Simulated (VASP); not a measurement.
# LaP in VASP: one cell, several levels of theory

The known phase of LaP with 2 atoms a cell, under -5.8 % strain along y alone is computed at one geometry. Runs: PBE, r2SCAN. The results are then set beside those of the unnamed code for the same cell.

Program: VASP 6.6.1. PAW datasets, plane waves. Computed at 0 K without zero-point motion; spin polarisation is off.

### 1 The cell

The cell comes from an earlier relaxation with r2SCAN in another program, then strained, with the atoms relaxed again.

The symmetry is I4/mmm (No. 139, tetragonal); conventional cell a = 4.296 Å, c = 5.726 Å, 26.41 Å³ an atom. La has 6 P at 2.86–3.04 Å; P has 6 La at 2.86–3.04 Å.

Structure file:

```cif
data_structure
_symmetry_space_group_name_H-M 'I4/mmm'
_symmetry_Int_Tables_number 139
_cell_length_a 4.2956
_cell_length_b 4.2956
_cell_length_c 5.7256
_cell_angle_alpha 90.000
_cell_angle_beta 90.000
_cell_angle_gamma 90.000
_cell_volume 105.65
loop_
_atom_site_label
_atom_site_type_symbol
_atom_site_symmetry_multiplicity
_atom_site_Wyckoff_symbol
_atom_site_fract_x
_atom_site_fract_y
_atom_site_fract_z
_atom_site_occupancy
La1 La 2 a 0.00000 0.00000 0.00000 1
P1 P 2 b 0.00000 0.00000 0.50000 1
```

### 2 PBE

File INCAR:

```
ENCUT = 520.000000
SIGMA = 0.020000
EDIFF = 1.00e-07
GGA = PE
PREC = Accurate
IBRION = -1
ISIF = 2
ISMEAR = -1
NBANDS = 15
NELM = 120
NSW = 0
LASPH = .TRUE.
LCHARG = .FALSE.
LWAVE = .FALSE.
LREAL = .FALSE.
```

File KPOINTS:

```
KPOINTS created by Atomic Simulation Environment
0
Gamma
8 8 8
0 0 0
```

File KPOINTS_OPT:

```
special points
6
Reciprocal
0.0000000000 0.0000000000 0.0000000000 1
0.5000000000 0.0000000000 0.5000000000 1
0.6250000000 0.2500000000 0.6250000000 1
0.3750000000 0.3750000000 0.7500000000 1
0.5000000000 0.5000000000 0.5000000000 1
0.5000000000 0.2500000000 0.7500000000 1
```

File POSCAR:

```
La P
 1.0000000000000000
     0.0000000000000000    2.8627860438999999    3.0374387733999999
     3.0374387733999999    0.0000000000000000    3.0374387733999999
     3.0374387733999999    2.8627860438999999    0.0000000000000000
 La  P
   1   1
Cartesian
  0.0000000000000000  0.0000000000000000  0.0000000000000000
  3.0374387733999999  2.8627860438999999  3.0374387733999999
```

The run uses the recommended PBE PAW datasets (16 valence electrons a neutral cell).

Command:

```bash
$ mpirun -np 1 vasp_std
```

Printed to the terminal (iteration lines stand in OSZICAR):

```text
POSCAR found type information on POSCAR LaP
 POSCAR found :  2 types and       2 ions
 LDA part: xc-table for (Slater+PW92), standard interpolation
 POSCAR, INCAR and KPOINTS ok, starting setup
 FFT: planning ... GRIDC
 FFT: planning ... GRID_SOFT
 FFT: planning ... GRID
 WAVECAR not read
 entering main loop
 Start KPOINTS_OPT (optional k-point list driver)
k-point batch [1-6\6]
```

OSZICAR:

```text
N       E                     dE             d eps       ncg     rms          rms(c)
DAV:   1     0.127807419797E+03    0.12781E+03   -0.57562E+03  1786   0.138E+03
DAV:   2     0.487208201818E+00   -0.12732E+03   -0.11507E+03  2192   0.202E+02
DAV:   3    -0.130313476994E+02   -0.13519E+02   -0.12820E+02  2657   0.983E+01
DAV:   4    -0.136527319008E+02   -0.62138E+00   -0.61841E+00  3071   0.176E+01
DAV:   5    -0.136768536960E+02   -0.24122E-01   -0.24107E-01  2505   0.290E+00    0.440E+00
DAV:   6    -0.133440002299E+02    0.33285E+00   -0.12675E+00  2966   0.516E+00    0.301E+00
DAV:   7    -0.133446440797E+02   -0.64385E-03   -0.10597E-01  2748   0.217E+00    0.148E+00
DAV:   8    -0.133539003684E+02   -0.92563E-02   -0.34486E-02  2880   0.186E+00    0.264E-01
DAV:   9    -0.133540677212E+02   -0.16735E-03   -0.41671E-03  3237   0.777E-01    0.182E-01
DAV:  10    -0.133540467374E+02    0.20984E-04   -0.19774E-04  2990   0.118E-01    0.473E-02
DAV:  11    -0.133540480881E+02   -0.13507E-05   -0.15142E-04  3139   0.901E-02    0.235E-02
DAV:  12    -0.133540446138E+02    0.34743E-05   -0.14563E-05  2837   0.207E-02    0.611E-03
DAV:  13    -0.133540441531E+02    0.46070E-06   -0.27989E-06  3121   0.139E-02    0.160E-03
DAV:  14    -0.133540439123E+02    0.24077E-06   -0.11068E-07  1546   0.261E-03    0.751E-04
DAV:  15    -0.133540438253E+02    0.87031E-07   -0.26146E-08  1116   0.205E-03
   1 F= -.13354044E+02 E0= -.13353724E+02  d E =-.639805E-03
       N       E                     dE             ncg
DAV:   1     0.239541002483E+04   -0.25098E+04      180
DAV:   2     0.165005212459E+04   -0.74536E+03      227
DAV:   3     0.156465840528E+04   -0.85394E+02      271
DAV:   4     0.156149370183E+04   -0.31647E+01      323
DAV:   5     0.156129863232E+04   -0.19507E+00      238
DAV:   6     0.156128611716E+04   -0.12515E-01      323
DAV:   7     0.156128578751E+04   -0.32965E-03      245
DAV:   8     0.156128575062E+04   -0.36889E-04      323
DAV:   9     0.156128574933E+04   -0.12889E-05      238
DAV:  10     0.156128574924E+04   -0.94286E-07      223
```

The lines after F= are the extra pass for the points of KPOINTS_OPT, at fixed density; their E is not a total energy.

From OUTCAR:

```text
k-points           NKPTS =     59   k-points in BZ     NKDIM =     59   number of bands    NBANDS=     15

   NELECT =      16.0000    total number of electrons

   dimension x,y,z NGX =    32 NGY =   32 NGZ =   32
   dimension x,y,z NGXF=    64 NGYF=   64 NGZF=   64

  energy-cutoff  :      520.00
  volume of cell :       52.82
      direct lattice vectors                 reciprocal lattice vectors
     0.000000000  2.862786044  3.037438773    -0.164612372  0.174655036  0.164612372
     3.037438773  0.000000000  3.037438773     0.164612372 -0.174655036  0.164612372
     3.037438773  2.862786044  0.000000000     0.164612372  0.174655036 -0.164612372

 k-points in reciprocal lattice and weights: KPOINTS created by Atomic Simulation Env
   0.00000000  0.00000000  0.00000000       0.002
   0.12500000  0.00000000  0.00000000       0.016
   0.25000000  0.00000000  0.00000000       0.016
   0.37500000  0.00000000  0.00000000       0.016
   0.50000000  0.00000000  0.00000000       0.008
   0.12500000  0.12500000  0.00000000       0.008
   0.25000000  0.12500000  0.00000000       0.031
   0.37500000  0.12500000 -0.00000000       0.031
[... 51 more k-points ...]

 E-fermi :   6.8592

 k-point     1 :       0.0000    0.0000    0.0000
  band No.  band energies     occupation
      1     -24.8348      2.00000
      2      -8.3959      2.00000
      3      -8.3444      2.00000
      4      -8.3444      2.00000
      5      -2.4668      2.00000
      6       6.8006      1.89857
      7       6.8006      1.89857
      8       7.0516      0.00013
      9       8.4124      0.00000
     10       8.4124      0.00000
     11       8.9366      0.00000
     12       9.2928      0.00000
     13       9.4112      0.00000
     14       9.5865      0.00000
     15      10.1945      0.00000

 k-point     2 :       0.1250    0.0000    0.0000
  band No.  band energies     occupation
      1     -24.8263      2.00000
      2      -8.5050      2.00000
      3      -8.3734      2.00000
      4      -8.3575      2.00000
      5      -2.2339      2.00000
      6       6.1585      2.00000
      7       6.3568      2.00000
      8       6.5375      2.00000
      9       8.5359      0.00000
     10       8.6692      0.00000
     11       9.0068      0.00000
     12       9.6332      0.00000
     13       9.7403      0.00000
     14       9.8101      0.00000
     15      10.2054      0.00000

 k-point     3 :       0.2500    0.0000    0.0000
  band No.  band energies     occupation
      1     -24.8057      2.00000
      2      -8.7972      2.00000
      3      -8.3890      2.00000
      4      -8.3864      2.00000
      5      -1.6720      2.00000
      6       5.0036      2.00000
      7       5.6688      2.00000
      8       5.7567      2.00000
      9       8.7506      0.00000
     10       9.2118      0.00000
     11       9.3648      0.00000
     12       9.9229      0.00000
     13       9.9811      0.00000
     14      10.0390      0.00000
     15      10.2126      0.00000

 k-point     4 :       0.3750    0.0000    0.0000
  band No.  band energies     occupation
      1     -24.7850      2.00000
      2      -9.0618      2.00000
      3      -8.4200      2.00000
      4      -8.3964      2.00000
      5      -1.0802      2.00000
      6       4.0421      2.00000
      7       5.1877      2.00000
      8       5.2121      2.00000
      9       9.1483      0.00000
     10       9.6180      0.00000
     11       9.6660      0.00000
     12      10.0082      0.00000
     13      10.0440      0.00000
     14      10.1302      0.00000
     15      10.2178      0.00000

 k-point     5 :       0.5000    0.0000    0.0000
  band No.  band energies     occupation
      1     -24.7764      2.00000
      2      -9.1644      2.00000
      3      -8.4327      2.00000
      4      -8.4004      2.00000
      5      -0.8126      2.00000
      6       3.6549      2.00000
      7       5.0201      2.00000
      8       5.0220      2.00000
      9       9.4001      0.00000
     10       9.7206      0.00000
     11       9.7448      0.00000
     12      10.0289      0.00000
     13      10.0576      0.00000
     14      10.1535      0.00000
     15      10.2199      0.00000

 k-point     6 :       0.1250    0.1250    0.0000
  band No.  band energies     occupation
      1     -24.8243      2.00000
      2      -8.4631      2.00000
      3      -8.4320      2.00000
      4      -8.3691      2.00000
      5      -2.2294      2.00000
      6       5.6479      2.00000
      7       6.6385      1.99997
      8       6.8786      0.55042
      9       7.9879      0.00000
     10       8.9327      0.00000
     11       9.3714      0.00000
     12       9.4470      0.00000
     13       9.7885      0.00000
     14       9.8949      0.00000
     15      10.2161      0.00000

 k-point     7 :       0.2500    0.1250    0.0000
  band No.  band energies     occupation
      1     -24.8083      2.00000
      2      -8.6835      2.00000
      3      -8.4379      2.00000
      4      -8.3977      2.00000
      5      -1.8821      2.00000
      6       4.9682      2.00000
      7       6.0968      2.00000
      8       6.3827      2.00000
      9       8.0521      0.00000
     10       9.3348      0.00000
     11       9.5927      0.00000
     12       9.7698      0.00000
     13       9.9818      0.00000
     14      10.0001      0.00000
     15      10.2210      0.00000

 k-point     8 :       0.3750    0.1250   -0.0000
  band No.  band energies     occupation
      1     -24.7877      2.00000
      2      -8.9437      2.00000
      3      -8.4503      2.00000
      4      -8.4344      2.00000
      5      -1.3943      2.00000
      6       4.3904      2.00000
      7       5.4192      2.00000
      8       5.6970      2.00000
      9       8.5516      0.00000
     10       9.6182      0.00000
     11       9.7461      0.00000
     12       9.9551      0.00000
     13      10.0351      0.00000
     14      10.0998      0.00000
     15      10.2108      0.00000

[... the tables of k-points 9 to 59 left out ...]

  Total        0.2449582      3.6900855      0.2449582      0.0000000      0.0000000      0.0000000
  in kB        7.4296539    111.9213802      7.4296539      0.0000000      0.0000000      0.0000000
  external PRESSURE =      42.2602294 kB  Pullay stress =       0.0000000 kB

 POSITION                                       TOTAL-FORCE (eV/Angst)
 -----------------------------------------------------------------------------------
      0.00000      0.00000      0.00000        -0.000000      0.000000     -0.000000
      3.03744      2.86279      3.03744         0.000000      0.000000      0.000000
 -----------------------------------------------------------------------------------
    total drift:                                0.000000     -0.000000     -0.000000

  FREE ENERGIE OF THE ION-ELECTRON SYSTEM (eV)
  ---------------------------------------------------
  free  energy   TOTEN  =       -13.3540438253 eV

  energy  without entropy=      -13.3534040207  energy(sigma->0) =      -13.35372392
```

Hardware: 1 MPI rank of Intel Xeon Platinum 8488C, shared host.

The levels at the points of KPOINTS_OPT are read from vasprun.xml.

Near the gap, in eV above the top of the last filled band v; c is the band after it:

```tsv
point	v−1	v	c	c+1
Γ	-0.25	0.00	1.36	1.36
X	-0.46	-0.46	-0.43	2.81
U	-1.20	-0.87	1.06	2.64
K	-1.38	-1.20	1.16	2.72
L	-2.03	-2.03	2.35	2.67
W	-1.32	-0.91	1.90	1.96
```

PBE: no gap; the band counted as the lowest empty one dips 0.43 eV below the top of the last filled one. Pressure: 4.23 GPa; the forces vanish within 0.01 eV/Å.

(Part 1 of 2 ends here.)

Wall times with 2 atoms in the input: PBE single point, 42 s; r2SCAN single point, 2.4 min. They ran on one MPI rank of Intel Xeon Platinum 8488C. Each time covers all that its run computed. The machines were shared with other jobs.
